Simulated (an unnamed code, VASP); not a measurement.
This is a calculation of HfB2 for VASP 6.6.1.

The input INCAR:

```
  ALGO = Normal
  EDIFF = 1E-7
  ENCUT = 520
  GGA = PE
  ISIF = 2
  ISMEAR = -1
  LASPH = True
  LCHARG = False
  LREAL = False
  LWAVE = False
  NBANDS = 15
  NELM = 100
  PREC = Accurate
  SIGMA = 0.05
```

File KPOINTS:

```
k-points
0
Gamma
  10 10 8
```

File POSCAR:

```
HfB2
1.0
    3.0975623654      0.0000000000      0.0000000000
   -1.5487811827      2.6825676982      0.0000000000
    0.0000000000      0.0000000000      3.4329672075
Hf B
1 2
Direct
    0.0000000000      0.0000000000      0.0000000000
    0.6666666667      0.3333333333      0.5000000000
    0.3333333333      0.6666666667      0.5000000000
```

Potentials or basis: VASP PAW PBE potentials, release 64 (Hf_pv, B).

The run is started by

```console
$ cat potpaw_PBE.64/Hf_pv/POTCAR potpaw_PBE.64/B/POTCAR > POTCAR
$ mpirun -np 1 vasp_std > vasp.out
```

Problem. Translate it to the unnamed code. Potentials there: unnamed-code PAW.

Solution. As run (the cutoff follows the program's own potentials):

Contents of input.yaml:

```yaml
crystal:
  lattice:
    - [3.0975623654, 0.0, 0.0]
    - [-1.5487811827, 2.6825676982, 0.0]
    - [0.0, 0.0, 3.4329672075]
  atoms:
    - { symbol: Hf, position: [0.0, 0.0, 0.0] }
    - { symbol: B, position: [0.6666666667, 0.3333333333, 0.5] }
    - { symbol: B, position: [0.3333333333, 0.6666666667, 0.5] }
hamiltonian:
  xc: pbe
  pseudopotentials: { kind: paw }
kpoints:
  mp_grid: { grid: [10, 10, 8] }
scf:
  occupations: { method: fermi_dirac, width: 0.05 }
output:
  forces: true
  stress: true
  eigenvalues: true
```

Potentials or basis: unnamed-code PAW.

Launch:

```bash
$ dft run input.yaml --threads 1 --pin off --max-ram 3584MiB --backend cpu --events-out ev --progress --plain --runs-dir out
```

Both were run:

|  | VASP | unnamed code | unnamed code less VASP |
| --- | --- | --- | --- |
| gap on the k mesh at the Fermi level (eV) | none | none | - |
| pressure (GPa) | 12.4 | 12.6 | +0.26 |
| largest component of the traceless stress (GPa) | 0.24 | 0.52 | +0.282 |

A gap of «none» marks a metal or a gap that the smearing closes. The two sets of potentials don't hold the same shells in valence.

The runs have no spin-orbit coupling, so splittings on Hf are missing.

Run times:

|  | VASP | unnamed code |
| --- | --- | --- |
| wall time | not given | 3.4 s |
| run on | 1 core | 1 thread |
| processor | Intel Xeon Platinum 8488C (Sapphire Rapids) | Intel Xeon at 2.3 GHz |
| launch command | `mpirun -np 1 vasp_std > vasp.out` | `dft run input.yaml --threads 1 --pin off --max-ram 3584MiB --backend cpu --events-out ev --progress --plain --runs-dir out` |

Each run was timed once on a host shared with other jobs, which can slow it. A time includes anything else that the run computed. The unnamed code was a development build. These times show the scale of the cost.
